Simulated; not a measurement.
# Al3Ru2: tests of the settings

An exercise on one series of results from a longer session: the logs are not shown, and one member is left open.

Program: an electronic-structure code. Level of theory: DFT PBE, scalar-relativistic, plane waves, PAW for the base; runs at other levels say so in their headings and inputs. These are calculated values, not measurements.

## Starting point

The structure is tetragonal, space group I4/mmm (No. 139). Conventional cell: a = 3.078 Å, b = 3.078 Å, c = 14.286 Å, α = 90.00°, β = 90.00°, γ = 90.00°. Al (site symmetry 4/mmm) has 8 Ru at 2.65 Å and 2 Al at 2.77 Å as nearest neighbours. Al (site symmetry 4mm) has 5 Ru at 2.51 to 2.86 Å and 5 Al at 2.70 to 2.77 Å as nearest neighbours. Ru (site symmetry 4mm) has 9 Al at 2.51 to 2.86 Å as nearest neighbours.

Structure file:

```cif
data_structure
_symmetry_space_group_name_H-M 'P 1'
_symmetry_Int_Tables_number 1
_cell_length_a 7.4673
_cell_length_b 7.4673
_cell_length_c 7.4673
_cell_angle_alpha 156.214
_cell_angle_beta 156.214
_cell_angle_gamma 33.889
_cell_volume 67.67
loop_
_atom_site_label
_atom_site_type_symbol
_atom_site_fract_x
_atom_site_fract_y
_atom_site_fract_z
_atom_site_occupancy
Al1 Al 0.00000 0.00000 0.00000 1
Al2 Al 0.80618 0.80618 0.00000 1
Al3 Al 0.19382 0.19382 0.00000 1
Ru1 Ru 0.60587 0.60587 0.00000 1
Ru2 Ru 0.39413 0.39413 0.00000 1
```

Source of the structure: the Materials Project (structure only). It is taken as it stands there.

Set-up of the first run:

Input file input.yaml:

```yaml
crystal:
  lattice:
    - [-1.538900875, 1.538900875, 7.14310203]
    - [1.538900875, -1.538900875, 7.14310203]
    - [1.538900875, 1.538900875, -7.14310203]
  atoms:
    - { symbol: Al, position: [0.0, 0.0, 0.0] }
    - { symbol: Al, position: [0.80618462, 0.80618462, 0.0] }
    - { symbol: Al, position: [0.19381538, 0.19381538, 0.0] }
    - { symbol: Ru, position: [0.60586857, 0.60586857, 0.0] }
    - { symbol: Ru, position: [0.39413143, 0.39413143, 0.0] }
basis:
  ecutwfc: 420
kpoints:
  mp_grid: { grid: [8, 8, 8] }
hamiltonian:
  xc: pbe
scf:
  occupations: { method: gaussian, width: 0.1 }
output:
  forces: true
  stress: true
  eigenvalues: true
```

On the command line:

```bash
> dft run input.yaml --threads 1 --pin off --max-ram 2560MiB --backend cpu --events-out ev --progress --plain --runs-dir out
```

Among the steps run: Quick check of gap, pressure and forces; The base run, for reference; Functional: LDA; Functional set to PBEsol; Functional: r2SCAN.

One table of the session follows, with a row left open; its other results are not shown here.

```
functional  largest force (eV/Å)
       PBE                 0.082
       LDA                     ?
    PBEsol                 0.032
    r2SCAN                 0.009
```

Estimate the missing values for LDA.

As computed: largest force (eV/Å): 0.150. In the column «largest force (eV/Å)» it is the highest.

CPU times come from a shared host, so they are rough.

No run finds a gap on its mesh. At this one cell the pressure rises in the order LDA, PBEsol, r2SCAN, PBE: the lower it is, the smaller the cell that the functional prefers.

Wall times with 5 atoms in the input, where recorded: PBEsol single point, 30 s; LDA single point, 36 s; PBE single point (4 runs), 5 s to 2.3 min each; r2SCAN single point, 1.7 min; PBE single point with spin-orbit coupling, 4.5 min. They ran on one thread of Arm Neoverse V1 or Intel Xeon at 2.7 GHz. Each time covers all that its run computed. The machines were shared with other jobs. The program was a development build.
